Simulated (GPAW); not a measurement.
# CuO (Tenorite) (C2/c) in GPAW: single point with LDA+U

Aim: the single point of CuO (Tenorite) with LDA+U.

Program: GPAW 26.7.0. These are calculated values, not measurements. Logs are shortened: lines on timing, memory, paths and dates and some standing lists are left out, and cuts for length are marked. The log counts tension as positive stress, the text compression.

## 1. The undisturbed crystal

The structure is monoclinic, space group C2/c (No. 15). Conventional cell: a = 4.684 Å, b = 3.423 Å, c = 5.129 Å, α = 90.00°, β = 99.54°, γ = 90.00°. Cu (site symmetry -1) has 4 O at 1.95 to 1.96 Å as nearest neighbours. Around O (site symmetry 2) lie 4 Cu at 1.95 to 1.96 Å.

## 2. Single point, LDA+U (volume scaled by 1.04)

Input file run.py:

```python
from ase.dft.bandgap import bandgap
from ase.io import read, write
from ase.units import GPa
from gpaw import GPAW, PW

atoms = read('CuO.cif')

calc = GPAW(mode=PW(650),
            xc='LDA',
            kpts={'size': (8, 8, 4), 'gamma': True},
            occupations={'name': 'fermi-dirac', 'width': 0.05},
            setups={'Cu': ':d,8.0'},
            nbands=33,
            convergence={'density': 1e-05, 'energy': 1e-05},
            maxiter=80,
            txt='gpaw.txt')
atoms.calc = calc
energy = atoms.get_potential_energy()
forces = atoms.get_forces()
stress = atoms.get_stress()
calc.write('gs.gpw')
write('result.traj', atoms)
print(f'Energy: {energy:.6f} eV')
print('Forces (eV/A):')
print(forces.round(4))
print('Stress (GPa):', (stress / GPa).round(3))
print('Fermi level:', round(calc.get_fermi_level(), 4), 'eV')
print(f'Gap: {bandgap(calc)[0]:.4f} eV, direct: {bandgap(calc, direct=True)[0]:.4f} eV')
```

Input file CuO.cif:

```cif
data_CuO
_cell_length_a 2.93865293
_cell_length_b 2.93865293
_cell_length_c 5.19629195
_cell_angle_alpha 97.69011930
_cell_angle_beta 97.69011930
_cell_angle_gamma 72.31471463
_space_group_name_H-M_alt 'P1'
_space_group_name_Hall 'P 1'
_space_group_IT_number 1
loop_
_space_group_symop_operation_xyz
'x,y,z'
loop_
_atom_site_label
_atom_site_type_symbol
_atom_site_symmetry_multiplicity
_atom_site_Wyckoff_symbol
_atom_site_fract_x
_atom_site_fract_y
_atom_site_fract_z
_atom_site_occupancy
Cu1 Cu 1 a 0.5000000000 0.0000000000 0.5000000000 1
Cu2 Cu 1 a 0.0000000000 0.5000000000 0.0000000000 1
O1 O 1 a 0.4184000000 0.5816000000 0.7500000000 1
O2 O 1 a 0.5816000000 0.4184000000 0.2500000000 1
```

Potentials or basis: the program's PAW data sets (release 1.2.1) made for this functional, pw.

Run with:

```console
$ OMP_NUM_THREADS=1 python run.py
```

gpaw.txt:

```text
__  _  _
 | _ |_)|_||  |
 |__||  | ||/\| - 26.7.0

Input parameters:
  mode=PW(ecut=650.0),
  convergence={'density': 1e-05, 'energy': 1e-05},
  kpts=MonkhorstPack(size=(8, 8, 4), gamma=True),
  maxiter=80,
  nbands=33,
  occupations=Occupations(name='fermi-dirac', width=0.05),
  setups={'Cu': ':d,8.0'},
  xc=XC(name='LDA')

Diagonalizing LCAO Hamiltonian
Converting LCAO to pw mode

         O

        Cu
           O

        Cu

Atoms  # Å, Bohr magnetons
|   | symbol |        x |         y |        z |    initial magnetic moments |
|---|--------|----------|-----------|----------|-----------------------------|
| 0 |     Cu | 1.121655 | -0.254060 | 2.562214 | ( 0.0000,  0.0000,  0.0000) |
| 1 |     Cu | 0.446364 |  1.399885 | 0.000000 | ( 0.0000,  0.0000,  0.0000) |
| 2 |      O | 1.227236 |  1.247257 | 3.843321 | ( 0.0000,  0.0000,  0.0000) |
| 3 |      O | 1.908802 |  1.044394 | 1.281107 | ( 0.0000,  0.0000,  0.0000) |

Unit cell  # Å
| periodic |         x |         y |        z |  lengths |    angles |
|----------|-----------|-----------|----------|----------|-----------|
|      yes |  2.938653 |  0.000000 | 0.000000 | 2.938653 | 97.690119 |
|      yes |  0.892729 |  2.799771 | 0.000000 | 2.938653 | 97.690119 |
|      yes | -0.695343 | -0.508120 | 5.124428 | 5.196292 | 72.314715 |

Number of symmetries: 2
Symmetry operations  # r_c * U_cc + t_c -> r_c
|   | kind |            matrix            |
|---|------|------------------------------|
| 0 |  E   |  1, 0, 0,  0, 1, 0,  0, 0, 1 |
| 1 |  i   | -1, 0, 0,  0,-1, 0,  0, 0,-1 |

BZ-sampling:
  Number of BZ points: 256
  Number of IBZ points: 132

  Monkhorst-Pack size: [8, 8, 4]
  Monkhorst-Pack shift: [0.0625, 0.0625, 0.125]

K-points  # in reciprocal-cell coordinates
|     |                                coordinates |     weight |
|-----|--------------------------------------------|------------|
|   0 | (  0.00000000,   0.00000000,   0.00000000) | 0.00390625 |
|   1 | (  0.00000000,   0.00000000,   0.25000000) | 0.00781250 |
|   2 | (  0.00000000,   0.00000000,   0.50000000) | 0.00390625 |
|   3 | (  0.00000000,   0.12500000,  -0.25000000) | 0.00781250 |
|   4 | (  0.00000000,   0.12500000,   0.00000000) | 0.00781250 |
|   5 | (  0.00000000,   0.12500000,   0.25000000) | 0.00781250 |
|   6 | (  0.00000000,   0.12500000,   0.50000000) | 0.00781250 |
|   7 | (  0.00000000,   0.25000000,  -0.25000000) | 0.00781250 |
|   8 | (  0.00000000,   0.25000000,   0.00000000) | 0.00781250 |
|   9 | (  0.00000000,   0.25000000,   0.25000000) | 0.00781250 |
| ... |                                            |            |
| 131 | (  0.50000000,   0.50000000,   0.50000000) | 0.00390625 |

Plane wave coefficients: 1608
Cutoff: 650.0 eV

Spin-components: 1 (collinear spins)
Bands:           33
Projectors:      22
Spin-degeneracy: 2
Datatype:        complex128

Density:
  Valence electrons: 34.0
  Components: 1
  Grid points: [18 18 32]
  Charge: 0.0  # |e|

Potential:
  Grid points: [18 18 32]

species:
  Cu:
    name:    Copper
    Z:       29.0
    valence: 11
    core:    18
    charge:  0.0  # [|e|]
    Hubbard: {U: 8.0,  # eV
              l: 2,
              scale: True}
    compensation charges:
      type: gauss
      rc: 0.33  # [Å]
      lmax: 2
    cutoffs:
      filter: 2.06  # [Å]
      core: 2.43  # [Å]
    projectors
    | kind |    occ | energy [eV] | rcut [Å] |
    |------|--------|-------------|----------|
    |   4s |  1.000 |      -4.857 |    1.164 |
    |   4p |  0.000 |      -0.783 |    1.164 |
    |   3d | 10.000 |      -5.324 |    1.058 |
    |    s |        |      22.354 |    1.164 |
    |    p |        |      26.429 |    1.164 |
    |    d |        |      21.887 |    1.058 |

    Using partial waves for Cu as LCAO basis

  O:
    name:    Oxygen
    Z:       8.0
    valence: 6
    core:    2
    charge:  0.0  # [|e|]
    compensation charges:
      type: gauss
      rc: 0.21  # [Å]
      lmax: 2
    cutoffs:
      filter: 1.17  # [Å]
      core: 0.83  # [Å]
    projectors
    | kind |    occ | energy [eV] | rcut [Å] |
    |------|--------|-------------|----------|
    |   2s |  2.000 |     -23.752 |    0.688 |
    |   2p |  4.000 |      -9.195 |    0.598 |
    |    s |        |       3.459 |    0.688 |
    |    p |        |      18.016 |    0.598 |
    |    d |        |       0.000 |    0.619 |

    Using partial waves for O as LCAO basis

Reference energy: -93958.010232  # eV

eigensolver:
  PPCG
  Converge bands: occupied
  niter=2

density mixing:
  MSR1-Mixer
  Pratt-step length: 0.05
  Maximum mixing coefficient: 0.75
  Old densities: 10
  SVD Regularization: 0.005
  Good broyden scale: 1.0
  Trust region scale: 1.0
  Backstep threshold: 4.0
  History deletion threshold: 6.0
  Fourier metric: weight=20.0, sigma=0.015

occupation numbers:
  Fermi-Dirac:
    width: 0.0500  # eV

poisson solver:
  ecut: 5200.0  # eV

xc functional:
  name: None

convergence criteria:
- Maximum integral of absolute [dens]ity change: 1e-05 electrons / valence electron
- Maximum [total energy] change in last 3 cyles: 1e-05 eV / valence electron
- Maximum integral of absolute [eigenst]ate change: 4e-08 eV^2 / valence electron
maximum number of iterations: 80

SCF iterations
|iter     | |      energy | eigst |  dens |
|---------|-|-------------|-------|-------|
|iter:   1| |  -23.698644 | -0.16 |       |
|iter:   2| |  -23.037643 | -2.27 | -1.05 |
|iter:   3| |  -22.080769 | -1.82 | -1.13 |
|iter:   4| |  -22.100217 | -3.35 | -1.63 |
|iter:   5| |  -22.131036 | -3.33 | -1.81 |
|iter:   6| |  -22.155504 | -3.33 | -2.20 |
|iter:   7| |  -22.138285 | -3.71 | -2.11 |
|iter:   8| |  -22.138867 | -5.79 | -3.07 |
|iter:   9| |  -22.139416 | -5.05 | -3.20 |
|iter:  10| |  -22.139420 | -6.91 | -4.06 |
|iter:  11| |  -22.139422c| -7.45c| -4.36 |
|iter:  12| |  -22.139422c| -7.94c| -5.26c|

Converged in 12 steps
Energy contributions relative to reference atoms: (reference = -93958.010232)

Energy contributions:
  Kinetic:          43.486487
  Coulomb:         -43.152690
  Zero:              0.246746
  External:          0.000000
  Xc:              -22.712042
  Entropy:          -0.015845
  Spinorbit:         0.000000
  ----------------------------
  Free energy:     -22.147344
  Extrapolated:    -22.139422

dipole moment: (-6.649591, -4.859171, -10.865731)  # |e|*Ang

Fermi level: 4.822
Eigenvalues  # (at kpt = [0.000, 0.000, 0.000])
| band index |      eig [eV] | occ [0-2] |
|------------|---------------|-----------|
|          0 |       -13.987 |     2.000 |
|        ... |               |           |
|          8 |         0.446 |     2.000 |
|          9 |         0.744 |     2.000 |
|         10 |         0.829 |     2.000 |
|         11 |         1.090 |     2.000 |
|         12 |         1.779 |     2.000 |
|         13 |         2.396 |     2.000 |
|         14 |         2.406 |     2.000 |
|         15 |         2.812 |     2.000 |
|         16 |         5.057 |     0.018 |
|         17 |         5.789 |     0.000 |
|         18 |         6.751 |     0.000 |
|         19 |        11.455 |     0.000 |
|         20 |        13.158 |     0.000 |
|         21 |        18.703 |     0.000 |
|         22 |        20.511 |     0.000 |
|         23 |        21.311 |     0.000 |
|        ... |               |           |
|         32 |        28.091 |     0.000 |

No gap
No difference between direct/indirect transitions

Forces  # eV/Ang
|        x |        y |        z |
|----------|----------|----------|
|  0.00000 |  0.00000 |  0.00000 |  # Cu   0
|  0.00000 |  0.00000 |  0.00000 |  # Cu   1
|  0.21456 | -0.29402 | -0.00005 |  # O    2
| -0.21456 |  0.29402 |  0.00005 |  # O    3

Stress tensor  # eV/Ang^3
|         x |         y |         z |
|-----------|-----------|-----------|
|  0.101424 |  0.010068 | -0.005372 |
|  0.010068 |  0.095009 | -0.003923 |
| -0.005372 | -0.003923 |  0.128231 |

# Writing to gs.gpw (mode='')
```

Wall time 100 s (1 thread of AMD EPYC 7R43 (Zen 3), shared host); peak memory 0.29 GiB.

Results:

| Property | Result |
| --- | --- |
| Free energy | -22.1473 eV |
| Pressure | -17.3 GPa |
| Largest force | 0.364 eV/Å |
| Band gap on the k mesh | none (metal or under the smearing width) |

Forces in eV/Å, atoms in the order of the input:
```
Cu   0.000  0.000  0.000
Cu   0.000  0.000  0.000
O    0.215 -0.294  0.000
O   -0.215  0.294  0.000
```

Levels at points of the mesh, in eV from the Fermi level:
```tsv
k point	band 13	band 14	band 15	band 16	band 17	band 18	band 19	band 20	band 21	band 22
(0.00, 0.00, 0.00)	-3.04	-2.43	-2.42	-2.01	0.24	0.97	1.93	6.63	8.34	13.88
(0.00, 0.00, 0.50)	-3.20	-3.20	-1.80	-1.80	0.36	0.36	4.20	4.20	12.01	12.01
(0.00, 0.50, 0.00)	-3.62	-2.83	-2.55	-1.82	0.10	0.37	5.51	6.85	7.24	11.39
(0.00, 0.50, 0.50)	-3.75	-3.04	-2.90	-2.42	-0.26	0.73	5.74	6.89	8.57	8.92
(0.50, 0.00, 0.00)	-3.63	-2.83	-2.55	-1.82	0.10	0.37	5.51	6.85	7.24	11.39
(0.50, 0.00, 0.50)	-3.75	-3.04	-2.90	-2.42	-0.26	0.73	5.74	6.89	8.57	8.92
(0.50, 0.50, 0.00)	-3.86	-3.16	-2.54	-2.20	-1.16	1.13	4.12	7.55	9.18	10.24
(0.50, 0.50, 0.50)	-2.89	-2.89	-2.11	-2.11	-0.41	-0.41	5.81	5.81	9.37	9.37
```

Caveat: with this Cu data set, volumes or pressures lay over 1.5 % or 2 GPa off other programs in two to four cells of ten; the cutoff is short for stress and forces, so pressures can be off by a GPa or more; the run has no spin polarisation; U without spin polarisation on a metal has little footing.
